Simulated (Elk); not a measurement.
**SmAs: Fourier components of the all-electron density**

```
Sm As
1.0
     0.00000    2.97602    2.97602
     2.97602    0.00000    2.97602
     2.97602    2.97602    0.00000
Sm As
1 1
Direct
  0.50000 0.50000 0.50000
  0.00000 0.00000 0.00000
```

Atom numbers follow the list: Sm1, As2.

The cell is the one relaxed in the Materials Project (mp-1738), not relaxed further here; entries there can be hypothetical.

Semilocal functionals without a Hubbard term describe localised f shells poorly; where the shell is localised, the real material differs.

Runs of this kind can end on a higher state of the open shell or of the magnetic order, so this needn't be the ground state of the method.

No spin–orbit coupling, which matters for the heavy atoms here.

The calculation used DFT, PBE, all-electron APW+lo, Dirac cores, scalar-relativistic bands in Elk 11.2.3 with local patches.

The runs use a Γ-centred 10×10×10 k mesh, Fermi–Dirac smearing of 0.0816 eV, R·Kmax = 8 on the mean sphere radius, lmax = 10, spin-polarised from start moments Sm1 up, ending with a cell moment of 5.26 μB; no run of a second program bears this one out, and levels, gaps and moments can depend on Elk's basis and start.

|F| is in electrons for the cell listed above (2 atoms), for atoms at rest (no thermal factor, no anomalous dispersion); h k l refer to that cell's reciprocal vectors, one member of each set of equal d and |F|.

```json
{"h k l": "0 1 0", "count": "8", "d (Å)": "3.4364", "sin θ/λ (1/Å)": "0.146", "F modulus (e)": "25.62"}
{"h k l": "0 1 1", "count": "6", "d (Å)": "2.9760", "sin θ/λ (1/Å)": "0.168", "F modulus (e)": "80.41"}
{"h k l": "2 1 1", "count": "12", "d (Å)": "2.1044", "sin θ/λ (1/Å)": "0.238", "F modulus (e)": "72.70"}
{"h k l": "0 1 2", "count": "24", "d (Å)": "1.7946", "sin θ/λ (1/Å)": "0.279", "F modulus (e)": "?"}
{"h k l": "2 0 0", "count": "8", "d (Å)": "1.7182", "sin θ/λ (1/Å)": "0.291", "F modulus (e)": "?"}
{"h k l": "0 2 2", "count": "6", "d (Å)": "1.4880", "sin θ/λ (1/Å)": "0.336", "F modulus (e)": "63.44"}
{"h k l": "1 -2 0", "count": "24", "d (Å)": "1.3655", "sin θ/λ (1/Å)": "0.366", "F modulus (e)": "?"}
{"h k l": "1 2 3", "count": "24", "d (Å)": "1.3309", "sin θ/λ (1/Å)": "0.376", "F modulus (e)": "60.02"}
{"h k l": "2 3 3", "count": "24", "d (Å)": "1.2150", "sin θ/λ (1/Å)": "0.412", "F modulus (e)": "57.17"}
{"h k l": "3 1 3", "count": "24", "d (Å)": "1.1455", "sin θ/λ (1/Å)": "0.437", "F modulus (e)": "18.04"}
{"h k l": "0 3 0", "count": "8", "d (Å)": "1.1455", "sin θ/λ (1/Å)": "0.437", "F modulus (e)": "18.03"}
{"h k l": "2 2 4", "count": "12", "d (Å)": "1.0522", "sin θ/λ (1/Å)": "0.475", "F modulus (e)": "52.53"}
```

Fill in the row 0 1 2.

|F| = 22.05 e.

Fill in the row 2 0 0.

|F| = 67.37 e.

Fill in the row 1 -2 0.

|F| = 19.52 e.

What is F(000)?

The number of electrons in the cell, 95.

Run time: the Elk run behind this (2 atoms in its input) took 3.4 min on one thread (processor not recorded).
